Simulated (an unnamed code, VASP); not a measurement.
# One calculation of MgSb2, two programs

Contents of run.py:

```python
from ase.calculators.vasp import Vasp
from ase.dft.bandgap import bandgap
from ase.spacegroup import crystal

atoms = crystal(
    ['Sb', 'Sb', 'Sb', 'Sb', 'Mg', 'Mg'],
    basis=[[0.5, 0.5, 0.048214], [0.0, 0.0, 0.339892], [0.0, 0.5, 0.172013], [0.0, 0.5, 0.498069], [0.5, 0.0, 0.217585], [0.5, 0.5, 0.390894]],
    spacegroup=38,
    setting=1,
    cellpar=[5.431829, 3.30371, 17.200804, 90.0, 90.0, 90.0],
    primitive_cell=True,
)
calc = Vasp(
    directory='calc',
    xc='rpbe',
    pp='PBE',
    setups='materialsproject',
    prec='Accurate',
    encut=520,
    ediff=1e-06,
    ismear=0,
    sigma=0.05,
    lreal=False,
    lasph=True,
    nelm=60,
    algo='Fast',
    isif=2,
    lwave=False,
    lcharg=False,
    kpts=[8, 8, 5],
    gamma=True,
)
atoms.calc = calc

print('energy (eV):', atoms.get_potential_energy())
print('free energy (eV):', atoms.get_potential_energy(force_consistent=True))
print('forces (eV/A):')
print(atoms.get_forces())
print('stress (eV/A^3, Voigt):', atoms.get_stress())
print('Fermi level (eV):', calc.get_fermi_level())
gap, top, bottom = bandgap(calc)
print('band gap (eV):', gap, 'from (spin, k, band)', top, 'to', bottom)
```

input.yaml

```yaml
crystal:
  lattice:
    - [0.0, 1.651855, -8.600402]
    - [0.0, 1.651855, 8.600402]
    - [5.431829, 0.0, 0.0]
  atoms:
    - { symbol: Sb, position: [0.660108, 0.339892, 0.0] }
    - { symbol: Mg, position: [0.782415, 0.217585, 0.5] }
    - { symbol: Sb, position: [0.451786, 0.548214, 0.5] }
    - { symbol: Sb, position: [0.327987, 0.672013, 0.0] }
    - { symbol: Sb, position: [0.001931, 0.998069, 0.0] }
    - { symbol: Mg, position: [0.109106, 0.890894, 0.5] }
hamiltonian:
  xc: rpbe
  pseudopotentials: { kind: paw }
kpoints:
  mp_grid: { grid: [8, 8, 5] }
scf:
  occupations: { method: gaussian, width: 0.05 }
output:
  forces: true
  stress: true
  eigenvalues: true
```

The cell comes from a database or a generator and needn't be the stable form of this composition.

Alike in both runs: task single point; functional RPBE; k mesh 8 × 8 × 5; occupations gaussian, width 0.05 eV; no spin polarisation.

```csv
,VASP,unnamed code
version,VASP 6.6.1,unnamed code
potentials or method,"VASP PAW PBE potentials, release 64 (Sb, Mg_pv)",unnamed-code PAW
plane-wave cutoff (eV),520,420
valence electrons in the cell,36,80
```

The unnamed code gave:

* gap on the k mesh at the Fermi level (eV): none
* pressure (GPa): 1.8
* largest component of the traceless stress (GPa): 1.02
* rms of the force components (eV/Å): 0.077

**Question.** Which values does VASP return?

**Answer.** gap on the k mesh at the Fermi level (eV): none; pressure (GPa): 1.6; largest component of the traceless stress (GPa): 0.99; rms of the force components (eV/Å): 0.078.

Atom by atom the forces differ by 0.002 eV/Å (rms over components). A gap of «none» marks a metal or a gap that the smearing closes. The functional is the same, so the differences come from potentials, cutoffs and numerics. The two sets of potentials don't hold the same shells in valence.

Caveats: the PAW data sets were made with another functional, which shifts forces and pressure a little (VASP); the PAW data sets come from PBE, with cores solved anew for the run's functional, which leaves a small shift of forces and pressure (unnamed code). Spin-orbit coupling is left out, which matters for the levels of Sb.

Run times:

|  | VASP | unnamed code |
| --- | --- | --- |
| wall time | not given | 31 s |
| run on | 1 core | 1 thread |
| processor | Intel Xeon Platinum 8259CL (Skylake/Cascade Lake) | Intel Xeon at 2.3 GHz |
| launch command | `python run.py` | `dft run input.yaml --threads 1 --pin off --max-ram 3584MiB --backend cpu --events-out ev --progress --plain --runs-dir out` |

Each time is that of a single run on a shared host, so it is rough. A time includes anything else that the run computed. The unnamed code was a development build.
